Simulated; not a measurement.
This session for a short molecular-dynamics run of BeMo3, space group Pm-3n with the Python package of the program (0.2.0) holds a mistake.

The cells in order, each with its output:

In [1]:
```python
import json

import dft as az
import matplotlib.pyplot as plt
import numpy as np
```

In [2]:
```python
ECUT = 420
OCCUPATIONS = "fermi_dirac"
WIDTH_EV = 0.1
FUNCTIONAL = "PBEsol"
N_STEPS = 20
TEMPERATURE_K = 1200
```

In [3]:
```python
lattice = az.Lattice.of(
    (4.854445, 0.0, 0.0),
    (0.0, 4.854445, 0.0),
    (0.0, 0.0, 4.854445),
)
sites = [
    ("Be", (0.0, 0.0, 0.0)),
    ("Be", (0.5, 0.5, 0.5)),
    ("Mo", (0.25, 0.0, 0.5)),
    ("Mo", (0.75, 0.0, 0.5)),
    ("Mo", (0.0, 0.5, 0.25)),
    ("Mo", (0.0, 0.5, 0.75)),
    ("Mo", (0.5, 0.75, 0.0)),
    ("Mo", (0.5, 0.25, 0.0)),
]
system = az.Crystal(lattice=lattice)
for symbol, position in sites:
    system = system.atom(symbol, position)
```

In [4]:
```python
setup = (
    system.calculation()
    .basis(ECUT)
    .occupations(OCCUPATIONS, width=WIDTH_EV)
    .kpoints(2)
    .functional(FUNCTIONAL)
    .md("npt_langevin", timestep=20.0, steps=N_STEPS, temperature=TEMPERATURE_K, friction=0.005, pressure=0, initial_velocities="maxwell_boltzmann", seed=895)
)
done = setup.run(threads=1, events_out="bemo3.ndjson")
with open("bemo3.ndjson") as stream:
    events = [json.loads(line) for line in stream]
steps = [e["data"] for e in events if e["event"] == "md_step"]
rep = done.report

rep["mixing_algorithm"], rep["preconditioner"], rep["eigensolver"]
```
```text
DeckWarning: md: disabling space-group detection — thermal motion breaks the input geometry's symmetry, so no spatial operation reduces the k-mesh or symmetrises the density; time reversal is kept, so that k and −k are solved as one point where they differ and the mesh holds both, and exact exchange and, on two spinor components, a DFT+U term hold to it where the run has them: on two components no moment then forms, and a state that bears one, which a typed moment (crystal.atoms[].spin; refused beside efield: under a hybrid functional) reaches, can lie lower, under hf by electronvolts; crystal.symmetry.detect: false (a key that needs symmetry detection or time reversal refuses this as the deck is read) with time_reversal: false beside it drops time reversal too
Traceback (most recent call last):
  File "<cell 4>", line 9, in <module>
    done = setup.run(threads=1, events_out="bemo3.ndjson")
  ...
dft.NonConvergedError: the trajectory broke down at step 6: the cell has come to a rate or to vectors that no solve can be made at, or its volume has changed by a factor of 2 in that one step. The stress is far from md.pressure or a slab's md.stress_2d (relax the cell to it first: relax.cell), or md.timestep is too long for the atoms. If the run saves its states (checkpoint.write), this one is not saved and a resume repeats this step from the last saved state, or from the start if there is none
```

What is wrong, and how is it mended?

The fault: timestep far too long. Mended:

```diff
--- before
+++ after
@@
     .functional(FUNCTIONAL)
-    .md("npt_langevin", timestep=20.0, steps=N_STEPS, temperature=TEMPERATURE_K, friction=0.005, pressure=0, initial_velocities="maxwell_boltzmann", seed=895)
+    .md("npt_langevin", timestep=3.0, steps=N_STEPS, temperature=TEMPERATURE_K, friction=0.005, pressure=0, initial_velocities="maxwell_boltzmann", seed=895)
 )
```

Notebook, run cell by cell (the value of a cell's last expression is shown):

(earlier cells as before)

In [4]:
```python
setup = (
    system.calculation()
    .basis(ECUT)
    .occupations(OCCUPATIONS, width=WIDTH_EV)
    .kpoints(2)
    .functional(FUNCTIONAL)
    .md("npt_langevin", timestep=3.0, steps=N_STEPS, temperature=TEMPERATURE_K, friction=0.005, pressure=0, initial_velocities="maxwell_boltzmann", seed=895)
)
done = setup.run(threads=1, events_out="bemo3.ndjson")
with open("bemo3.ndjson") as stream:
    events = [json.loads(line) for line in stream]
steps = [e["data"] for e in events if e["event"] == "md_step"]
rep = done.report

rep["mixing_algorithm"], rep["preconditioner"], rep["eigensolver"]
```
```text
DeckWarning: md: disabling space-group detection — thermal motion breaks the input geometry's symmetry, so no spatial operation reduces the k-mesh or symmetrises the density; time reversal is kept, so that k and −k are solved as one point where they differ and the mesh holds both, and exact exchange and, on two spinor [...]
```
Out [4]:
```text
('MSR1', 'Kerker', 'band_cg')
```

In [5]:
```python
for s in steps[::1]:
    print("%3d %7.1f fs  total %.4f eV  T %6.1f K" % (s["step"], s["time_fs"], s["lagrangian_ev"] + s["e_kin_ev"], s["temperature_k"]))

temperature = np.array([s["temperature_k"] for s in steps])
print(f"mean temperature of the second half {temperature[len(steps) // 2 :].mean():.1f} K")
```
```text
  0     0.0 fs  total -29562.7587 eV  T 1050.0 K
  1     3.0 fs  total -29562.6785 eV  T 1101.7 K
  2     6.0 fs  total -29562.6106 eV  T 1087.6 K
  3     9.0 fs  total -29562.6438 eV  T  928.0 K
  4    12.0 fs  total -29562.7156 eV  T  710.1 K
  5    15.0 fs  total -29562.7498 eV  T  556.5 K
  6    18.0 fs  total -29562.7983 eV  T  443.5 K
  7    21.0 fs  total -29562.8045 eV  T  451.0 K
  8    24.0 fs  total -29562.7284 eV  T  631.5 K
  9    27.0 fs  total -29562.7142 eV  T  815.1 K
 10    30.0 fs  total -29562.7189 eV  T 1009.7 K
 11    33.0 fs  total -29562.7139 eV  T 1207.7 K
 12    36.0 fs  total -29562.7354 eV  T 1338.4 K
 13    39.0 fs  total -29562.6813 eV  T 1469.3 K
 14    42.0 fs  total -29562.5996 eV  T 1538.2 K
 15    45.0 fs  total -29562.7793 eV  T 1287.9 K
 16    48.0 fs  total -29562.7264 eV  T 1236.1 K
 17    51.0 fs  total -29562.8365 eV  T 1026.8 K
 18    54.0 fs  total -29562.8605 eV  T  927.2 K
 19    57.0 fs  total -29562.8088 eV  T  934.1 K
 20    60.0 fs  total -29562.9154 eV  T  820.0 K
mean temperature of the second half 1163.2 K
```

In [6]:
```python
kept = np.array([s["conserved_ev"] for s in steps], float)
print(f"conserved quantity (thermostat and barostat terms included) drifts by {1000 * (kept[-1] - kept[0]) / len(done.lattice.sites):+.3f} meV/atom")
```
```text
conserved quantity (thermostat and barostat terms included) drifts by +0.508 meV/atom
```

In [7]:
```python
track = np.array([s["positions_ang"] for s in steps])
names = np.array([site.symbol for site in done.lattice.sites])
for name in sorted(set(names)):
    msd = ((track[:, names == name] - track[0, names == name]) ** 2).sum(axis=2).mean(axis=1)
    print(f"mean square displacement of {name} (A^2):", np.round(msd[:: max(len(msd) // 6, 1)], 4))
```
```text
mean square displacement of Be (A^2): [0.     0.0427 0.0949 0.0684 0.0298 0.0611 0.0918]
mean square displacement of Mo (A^2): [0.     0.0016 0.0057 0.0111 0.0192 0.0314 0.0474]
```

In [8]:
```python
time = [s["time_fs"] for s in steps]
fig, ax = plt.subplots(figsize=(5, 3))
ax.plot(time, [s["lagrangian_ev"] - steps[0]["lagrangian_ev"] for s in steps], label="potential")
ax.plot(time, [s["e_kin_ev"] for s in steps], label="kinetic")
ax.set(xlabel="time (fs)", ylabel="energy (eV)")
ax.legend()
fig.tight_layout()
fig.savefig("md.png", dpi=100)
```

Reading the output:
- Total energies depend on the potentials; only differences at equal settings carry meaning.
- Spin is left out of this run.
- For a metal this mesh is far too coarse, so the numbers only illustrate the procedure.
- The structure comes from a database of computed cells and needn't be a stable or known phase.
- Warnings are shown shortened and without file and line.
- A small cell, a coarse mesh and a very short run: it shows the set-up and gives no equilibrium averages.
- It ran for 52 s on 1 thread of Arm Neoverse V2 (shared host), peak memory 0.51 GiB.
